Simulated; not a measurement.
Donors, acceptors and traps in InP (P6_3mc)

Plane-wave DFT, PBE, scalar-relativistic PAW potentials, cutoff 420 eV, no spin-orbit coupling; collinear spin where a cell may carry moments. Host InP (P6_3mc)*, Kohn–Sham gap 0.50 eV. Supercells of the given numbers of host atoms, atoms relaxed at the host's cell, one site and start each; cells this small leave errors of tenths of an eV. Charged cells carry image-charge and alignment terms; levels count from the valence band top. A star marks a structure that wasn't matched here to a measured phase, so it may never have been made and needn't be stable; unstarred phases aren't always the most stable ones.

| defect | host atoms | levels between neighbouring charges (eV) |
| --- | --- | --- |
| Bi on an In site (b) | 48 | (+2/+1) under the valence top, (+1/0) 0.24 |
| Ga on an In site (b) | 48 | (+1/0) under the valence top, (0/-1) over the conduction bottom |
| P on an In site (b) | 48 | (+2/+1) 0.43, (+1/0) over the conduction bottom |
| Sn on an In site (b) | 48 | (+1/0) over the conduction bottom, (0/-1) over the conduction bottom |
| Y on an In site (b) | 48 | (+1/0) under the valence top, (0/-1) over the conduction bottom |

Question: Which charge does each defect take with the Fermi level 0.1 eV inside either band edge, and what does it do to the carriers?

Answer: A charge q is lowest where E(q) + qE_F is least, so a level marks the Fermi energy at which two charges cost the same; where a level to a lower charge lies under the one before it, the charge between is skipped.
- Bi on an In site (b): +1 near the valence top, 0 near the conduction bottom; deep donor (partly filled band).
- Ga on an In site (b): 0 near the valence top, 0 near the conduction bottom; neutral across this gap.
- P on an In site (b): +2 near the valence top, +2 near the conduction bottom; donor with its level within 0.2 eV of the conduction band or above it.
- Sn on an In site (b): +1 near the valence top, +1 near the conduction bottom; donor with its level within 0.2 eV of the conduction band or above it (partly filled band).
- Y on an In site (b): 0 near the valence top, 0 near the conduction bottom; neutral across this gap.

Where marked, a charge state leaves a partly filled band, of the host or of a defect level that is degenerate or spread by the small cell, so the level is doubtful. Only the charges computed compete, so others of either sign may be missing and a defect may be amphoteric. A level outside the gap means that the carrier costs less in a host band than on the defect. Shallow levels can't be resolved in cells this small, and a functional that widens the gap moves the band edges away from deep levels, so a level near an edge here may be deep in the real crystal.

Spin-orbit coupling, left out, matters for the members with heavy elements.

Cost: about 310 core-minutes for the runs cited, on Arm Neoverse V2, Arm Neoverse V1 (shared hosts).